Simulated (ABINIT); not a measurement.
# CuAu (P4/mmm) in ABINIT: convergence with cutoff

Aim: find how far cutoff must go before the results for CuAu settle, at LDA. This setting moves, with any that are tied to it; all else stays.

Program: ABINIT 10.8.3 (patched build). These are calculated values, not measurements. Logs are shortened: lines on timing, memory, paths and dates and some standing lists are left out, and cuts for length are marked. The log counts tension as positive stress, the text compression.

### Step 1. The crystal as given

It takes space group P4/mmm (No. 123, tetragonal). Conventional cell: a = 2.811 Å, b = 2.811 Å, c = 3.685 Å, α = 90.00°, β = 90.00°, γ = 90.00°. Au (site symmetry 4/mmm) has 8 Cu at 2.71 Å and 4 Au at 2.81 Å as nearest neighbours. Cu (site symmetry 4/mmm) is surrounded by 8 Au at 2.71 Å and 4 Cu at 2.81 Å.

### Step 2. With cutoff 6 Ha

File run.abi:

```
pp_dirpath "./"
pseudos "Au.hgh, Cu.hgh"

acell 5.3115466753 5.3115466753 6.9636407692
rprim
     1.0000000000     0.0000000000     0.0000000000
     0.0000000000     1.0000000000     0.0000000000
     0.0000000000     0.0000000000     1.0000000000
ntypat 2
znucl 79 29
natom 2
typat 1 2
xred
     0.0000000000     0.0000000000     0.0000000000
     0.5000000000     0.5000000000     0.5000000000

ecut 6.0

kptopt 1
ngkpt 9 9 7
nshiftk 1
shiftk 0.0 0.0 0.0

ixc 7

nband 5
occopt 7
tsmear 0.05 eV

nstep 100
tolvrs 1.0e-10

iomode 3
prtwf 0
prtden 0
prteig 0
prtebands 0
enunit 2
```

Potentials or basis: HGH LDA.

Command:

```sh
> abinit run.abi > log 2>&1
```

run.abo:

```text
.Version 10.8.3 of ABINIT
 Symmetries : space group P4/m m m (#123); Bravais tP (primitive tetrag.)
================================================================================
 Values of the parameters that define the memory need of the present run
     intxc =       0    ionmov =       0      iscf =       7    lmnmax =       6
     lnmax =       6     mgfft =      16  mpssoang =       3    mqgrid =    3001
     natom =       2  nloc_mem =       1    nspden =       1   nspinor =       1
    nsppol =       1      nsym =      16    n1xccc =       0    ntypat =       2
    occopt =       7   xclevel =       1
       mpw =         144          nfft =        2304          nkpt =          60
================================================================================
================================================================================

--------------------------------------------------------------------------------
------------- Echo of variables that govern the present computation ------------
--------------------------------------------------------------------------------
 -outvars: echo values of preprocessed input variables --------
            acell      5.3115466753E+00  5.3115466753E+00  6.9636407692E+00 Bohr
              amu      1.96966540E+02  6.35460000E+01
             ecut      6.00000000E+00 Hartree
           enunit           2
                       outvar_i_n : Printing only first  50 k-points.
              ixc           7
                       outvar_i_n : Printing only first  50 k-points.
         kptrlatt        9    0    0      0    9    0      0    0    7
          kptrlen      4.78039201E+01
            natom           2
            nband           5
            ngfft          12      12      16
             nkpt          60
            nstep         100
             nsym          16
           ntypat           2
                       prtocc : prtvol=0, do not print more k-points.
           occopt           7
           prtden           0
        prtebands           0
[... 150 lines left out ...]
              =  2.810749453310  2.810749453310  3.684999997476 angstroms
 Fermi (or HOMO) energy (hartree) =  -0.02913   Average Vxc (hartree)=  -0.25347
 Eigenvalues (hartree) for nkpt=  60  k points:
 kpt#   1, nband=  5, wtk=  0.00176, kpt=  0.0000  0.0000  0.0000 (reduced coord)
  -0.29535    0.19823    0.27294    0.49823    0.54325
      occupation numbers for kpt#   1
   2.00000    0.00000    0.00000    0.00000    0.00000
 prteigrs : prtvol=0 or 1, do not print more k-points.

 Fermi (or HOMO) energy (eV) =  -0.79280   Average Vxc (eV)=  -6.89714
 Eigenvalues (   eV  ) for nkpt=  60  k points:
 kpt#   1, nband=  5, wtk=  0.00176, kpt=  0.0000  0.0000  0.0000 (reduced coord)
  -8.03676    5.39401    7.42699   13.55752   14.78250
 prteigrs : prtvol=0 or 1, do not print more k-points.

--- !EnergyTerms
iteration_state     : {dtset: 1, }
comment             : Components of total free energy in Hartree
kinetic             :  3.80051812747328E-01
hartree             :  3.80985844342649E-03
xc                  : -4.02760083514794E-01
Ewald energy        : -6.25942214707315E-01
psp_core            : -2.62234659715810E-01
local_psp           :  2.24153690676397E-01
non_local_psp       : -3.93413545468719E-01
internal            : -1.07633514153949E+00
'-kT*entropy'       : -4.39143523751224E-05
total_energy        : -1.07637905589186E+00
total_energy_eV     : -2.92897662369578E+01
band_energy         : -3.05603731669334E-01
...

 Cartesian components of stress tensor (hartree/bohr^3)
  sigma(1 1)=  2.30844964E-03  sigma(3 2)=  0.00000000E+00
  sigma(2 2)=  2.30844964E-03  sigma(3 1)=  0.00000000E+00
  sigma(3 3)=  2.20605042E-03  sigma(2 1)=  0.00000000E+00

-Cartesian components of stress tensor (GPa)         [Pressure= -6.6913E+01 GPa]
- sigma(1 1)=  6.79169332E+01  sigma(3 2)=  0.00000000E+00
- sigma(2 2)=  6.79169332E+01  sigma(3 1)=  0.00000000E+00
- sigma(3 3)=  6.49042443E+01  sigma(2 1)=  0.00000000E+00

== END DATASET(S) ==============================================================
================================================================================

 -outvars: echo values of variables after computation  --------
            acell      5.3115466753E+00  5.3115466753E+00  6.9636407692E+00 Bohr
           etotal     -1.0763790559E+00
            fcart     -0.0000000000E+00 -0.0000000000E+00 -0.0000000000E+00
                      -0.0000000000E+00 -0.0000000000E+00 -0.0000000000E+00
           strten      2.3084496398E-03  2.3084496398E-03  2.2060504240E-03
                       0.0000000000E+00  0.0000000000E+00  0.0000000000E+00
           xangst      0.0000000000E+00  0.0000000000E+00  0.0000000000E+00
                       1.4053747267E+00  1.4053747267E+00  1.8424999987E+00
             xred      0.0000000000E+00  0.0000000000E+00  0.0000000000E+00
                       5.0000000000E-01  5.0000000000E-01  5.0000000000E-01
 Calculation completed.
```

It took 1 s on 1 thread of Arm Neoverse V1, shared host; peak memory 0.06 GiB.

What came out:

| Quantity | Value |
| --- | --- |
| Free energy | -29.2898 eV |
| Band gap on the k mesh | none (metal or under the smearing width) |
| Valence electrons inside the program's atomic spheres | Au 0.23; Cu 0.27 |

### Step 3. With cutoff 7.5 Ha

Edit run.abi of step 2 so:

```diff
@@ -16,3 +16,3 @@
 
-ecut 6.0
+ecut 7.5
```

Potentials or basis: HGH LDA.

Command:

```sh
> abinit run.abi > log 2>&1
```

Wall time 1.4 s (1 thread of Arm Neoverse V1, shared host); peak memory 0.06 GiB.

It converged, with:

```
Free energy                                           : -29.3101 eV
Band gap on the k mesh                                : none (metal or under the smearing width)
Valence electrons inside the program's atomic spheres : Au 0.24; Cu 0.27
```

### Step 4. With cutoff 9 Ha

Edit run.abi of step 3 so:

```diff
@@ -16,3 +16,3 @@
 
-ecut 7.5
+ecut 9.0
```

Command:

```sh
> abinit run.abi > log 2>&1
```

Wall time 1.7 s (1 thread of Arm Neoverse V1, shared host); peak memory 0.06 GiB.

The run converged. Its results:

| Item | Value |
| --- | --- |
| Free energy | -29.3188 eV |
| Band gap on the k mesh | none (metal or under the smearing width) |
| Valence electrons inside the program's atomic spheres | Au 0.23; Cu 0.27 |

### Step 5. With cutoff 10.5 Ha

Edit run.abi of step 4 so:

```diff
@@ -16,3 +16,3 @@
 
-ecut 9.0
+ecut 10.5
```

Command:

```sh
> abinit run.abi > log 2>&1
```

Run time: 2 s. Hardware: 1 thread of Arm Neoverse V1, shared host; peak memory 0.06 GiB.

It converged, with:

* Free energy: -29.3212 eV
* Band gap on the k mesh: none (metal or under the smearing width)
* Valence electrons inside the program's atomic spheres: Au 0.23; Cu 0.26

### Step 6. With cutoff 13 Ha

Edit run.abi of step 5 so:

```diff
@@ -16,3 +16,3 @@
 
-ecut 10.5
+ecut 13.0
```

Potentials or basis: HGH LDA.

Command:

```sh
> abinit run.abi > log 2>&1
```

Wall time 2.7 s (1 thread of Arm Neoverse V1, shared host); peak memory 0.06 GiB.

The run converged. Its results:

| Property | Result |
| --- | --- |
| Free energy | -29.3220 eV |
| Band gap on the k mesh | none (metal or under the smearing width) |
| Valence electrons inside the program's atomic spheres | Au 0.24; Cu 0.27 |

### Step 7. With cutoff 15 Ha

Edit run.abi of step 6 so:

```diff
@@ -16,3 +16,3 @@
 
-ecut 13.0
+ecut 15.0
```

Command:

```sh
> abinit run.abi > log 2>&1
```

Run time: 3.2 s. Hardware: 1 thread of Arm Neoverse V1, shared host; peak memory 0.06 GiB.

It converged, with:

```
Free energy                                           : -29.3221 eV
Pressure                                              : -66.5 GPa
Band gap on the k mesh                                : none (metal or under the smearing width)
Valence electrons inside the program's atomic spheres : Au 0.23; Cu 0.27
```

### Step 8. With cutoff 17 Ha

Edit run.abi of step 7 so:

```diff
@@ -16,3 +16,3 @@
 
-ecut 15.0
+ecut 17.0
```

Command:

```sh
> abinit run.abi > log 2>&1
```

Wall time 3.5 s (1 thread of Arm Neoverse V1, shared host); peak memory 0.06 GiB.

It converged, with:

- Free energy: -29.3221 eV
- Pressure: -66.5 GPa
- Band gap on the k mesh: none (metal or under the smearing width)
- Valence electrons inside the program's atomic spheres: Au 0.23; Cu 0.27

### Step 9. With cutoff 20 Ha

Edit run.abi of step 8 so:

```diff
@@ -16,3 +16,3 @@
 
-ecut 17.0
+ecut 20.0
```

Potentials or basis: HGH LDA.

Command:

```sh
> abinit run.abi > log 2>&1
```

Run time: 5.2 s. Hardware: 1 thread of Arm Neoverse V1, shared host; peak memory 0.06 GiB.

It converged, with:

- Free energy: -29.3222 eV
- Pressure: -66.5 GPa
- Band gap on the k mesh: none (metal or under the smearing width)
- Valence electrons inside the program's atomic spheres: Au 0.23; Cu 0.27

### Step 10. With cutoff 24 Ha

Edit run.abi of step 9 so:

```diff
@@ -16,3 +16,3 @@
 
-ecut 20.0
+ecut 24.0
```

Command:

```sh
> abinit run.abi > log 2>&1
```

It took 6.1 s on 1 thread of Arm Neoverse V1, shared host; peak memory 0.06 GiB.

It converged, with:

```yaml
Free_energy: -29.3222 eV
Pressure: -66.5 GPa
Band_gap_on_the_k_mesh: none (metal or under the smearing width)
Valence_electrons_inside_the_program's_atomic_spheres: Au 0.23; Cu 0.27
```

### Step 11. Summary

```tsv
cutoff	energy less the tightest run, at zero smearing (meV/atom)	SCF cycles	CPU time (s)	peak memory (GiB)
6 Ha	16.23	8	1	0.06
7.5 Ha	6.09	8	1.4	0.06
9 Ha	1.73	8	1.7	0.06
10.5 Ha	0.52	8	2	0.06
13 Ha	0.12	8	2.7	0.06
15 Ha	0.08	8	3.2	0.06
17 Ha	0.06	8	3.5	0.06
20 Ha	0.03	8	5.2	0.06
24 Ha	0.00	8	6.1	0.06
```

Against the tightest run, the energy stays within 1 meV/atom from 10.5 Ha on. The tightest run that finished is the yardstick and may itself not be fully converged.

Caveats: the pressure on the cell as given is tens of GPa; HGH potentials are hard and often keep d shells in the core, so these values are rough.
